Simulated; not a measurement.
## NaCaNb2O6F, one structure, two calculations

Cell: a computed structure from the Materials Project (it need not be an observed phase), atoms as given.

Space group Imma (No. 74); a = 7.4387, b = 7.5308, c = 10.5755 Å.

| site | Wyckoff | site symmetry | x | y | z |
| --- | --- | --- | --- | --- | --- |
| Na | 4c | .2/m. | 0.7500 | 0.2500 | 0.2500 |
| Ca | 4b | 2/m.. | 0.0000 | 0.0000 | 0.5000 |
| Nb5 | 4a | 2/m.. | 0.0000 | 0.5000 | 0.0000 |
| Nb6 | 4d | .2/m. | 0.2500 | 0.2500 | 0.7500 |
| O9 | 16j | 1 | 0.3034 | 0.0598 | 0.6233 |
| O10 | 4e | mm2 | 0.5000 | 0.2500 | 0.4366 |
| O16 | 4e | mm2 | 0.5000 | 0.2500 | 0.8226 |
| F | 4e | mm2 | 0.0000 | 0.2500 | 0.3818 |

One atom of each set is listed; the run and its k-mesh use a cell of 22 atoms with edges of 7.48, 7.48, 7.48 Å.

First run. Computed with an electronic-structure code: DFT, PBE, plane waves and PAW, scalar-relativistic, 420 eV cutoff, Γ-centred 4×4×4 k-points, Fermi–Dirac smearing 0.02 eV.

```json
{"site": "Na", "V_zz (10²¹ V/m²)": "-0.76", "η": "0.18"}
{"site": "Ca", "V_zz (10²¹ V/m²)": "-3.62", "η": "0.12"}
{"site": "Nb5", "V_zz (10²¹ V/m²)": "3.72", "η": "0.51"}
{"site": "Nb6", "V_zz (10²¹ V/m²)": "5.45", "η": "0.28"}
{"site": "O9", "V_zz (10²¹ V/m²)": "-1.22", "η": "0.14"}
{"site": "O10", "V_zz (10²¹ V/m²)": "0.74", "η": "0.73"}
{"site": "O16", "V_zz (10²¹ V/m²)": "-0.56", "η": "0.57"}
{"site": "F", "V_zz (10²¹ V/m²)": "0.76", "η": "0.87"}
```

Second run. The same atoms and settings, except that the gradients are read without the response of the frozen cores to their surroundings (frozen_core: stored), which the first run includes.

(1) What does the second run give?

Results:

(1) 

```
site   V_zz     η  change of V_zz
  Na  -0.76  0.17            0.00
  Ca  -3.64  0.12           -0.02
 Nb5   3.61  0.47           -0.11
 Nb6   5.31  0.30           -0.14
  O9  -1.27  0.17           -0.05
 O10   0.81  0.70           +0.07
 O16  -0.60  0.64           -0.04
   F   0.78  0.87           +0.02
```

The largest change of V_zz is on Nb6, from 5.45 to 5.31. In per cent, |V_zz| changes by +1 on Na, 0 on Ca, -3 on Nb, +4 to +8 on O, +3 on F (all sites that start above 0.5).

The largest force is 0.3 eV/Å, so the atoms aren't at the calculated equilibrium and relaxing them would move these values. Without spin–orbit coupling (the program notes it for Nb) the gradients can shift by some per cent, and by up to a factor of two, as the program warns.

Of two timed runs behind this (inputs of 22 atoms), the shorter took 41 s of wall time and the longer 43 s, on one thread of Intel Xeon Platinum 8488C (Sapphire Rapids). Launch command: `dft run input.yaml --threads 1 --pin off --max-ram 2560MiB --backend cpu --events-out ev --progress --plain --runs-dir out`. The hosts were shared, so the times are rough. The program was a development build.
